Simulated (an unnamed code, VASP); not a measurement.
CsI in VASP and in the unnamed code

Contents of INCAR:

```
SYSTEM = CsI
PREC = Accurate
ENCUT = 520
EDIFF = 1E-6
ISMEAR = 0
SIGMA = 0.05
LREAL = .FALSE.
LASPH = .TRUE.
NELM = 100
ALGO = Normal
ISIF = 2
LWAVE = .FALSE.
LCHARG = .FALSE.
GGA = PS
NBANDS = 15
```

Contents of KPOINTS:

```
Automatic mesh
0
G
  6 6 6
  0 0 0
```

File POSCAR:

```
CsI
1.0
    4.5667000000      0.0000000000      0.0000000000
    0.0000000000      4.5667000000      0.0000000000
    0.0000000000      0.0000000000      4.5667000000
Cs I
1 1
Direct
   -0.0328464756     -0.0328464756      0.0000000000
    0.5000000000      0.5000000000      0.5000000000
```

Input for the unnamed code:

```yaml
crystal:
  lattice:
    - [4.5667, 0.0, 0.0]
    - [0.0, 4.5667, 0.0]
    - [0.0, 0.0, 4.5667]
  atoms:
    - { symbol: Cs, position: [-0.0328464756, -0.0328464756, 0.0] }
    - { symbol: I, position: [0.5, 0.5, 0.5] }
basis:
  ecutwfc: 420
kpoints:
  mp_grid: { grid: [6, 6, 6] }
hamiltonian:
  xc: pbesol
scf:
  occupations: { method: gaussian, width: 0.05 }
output:
  forces: true
  stress: true
  eigenvalues: true
```

Alike in both runs: task single point; functional PBEsol; k mesh 6 × 6 × 6; occupations gaussian, width 0.05 eV; no spin polarisation.

|  | VASP | unnamed code |
| --- | --- | --- |
| version | VASP 6.6.1 | unnamed code |
| potentials or method | VASP PAW PBE potentials, release 64 (Cs_sv, I) | scalar-relativistic, plane waves, PAW |
| plane-wave cutoff (eV) | 520 | 420 |
| valence electrons in the cell | 16 | 26 |

VASP gave:

- gap on the k mesh at the Fermi level (eV): 3.72
- least direct gap on the mesh (eV): 3.80
- pressure (GPa): -0.3
- largest component of the traceless stress (GPa): 0.15
- rms of the force components (eV/Å): 0.086

Task: What did the unnamed code give for the same quantities?

Result: gap on the k mesh at the Fermi level (eV): 3.73; least direct gap on the mesh (eV): 3.81; pressure (GPa): -0.3; largest component of the traceless stress (GPa): 0.15; rms of the force components (eV/Å): 0.084.

Atom by atom the forces differ by 0.002 eV/Å (rms over components). The two sets of potentials don't hold the same shells in valence.

Caveats: the PAW data sets were made with another functional, which shifts forces and pressure a little (VASP); spin-orbit coupling is left out, which moves the levels of the heavy elements. A k mesh can miss the band edges.
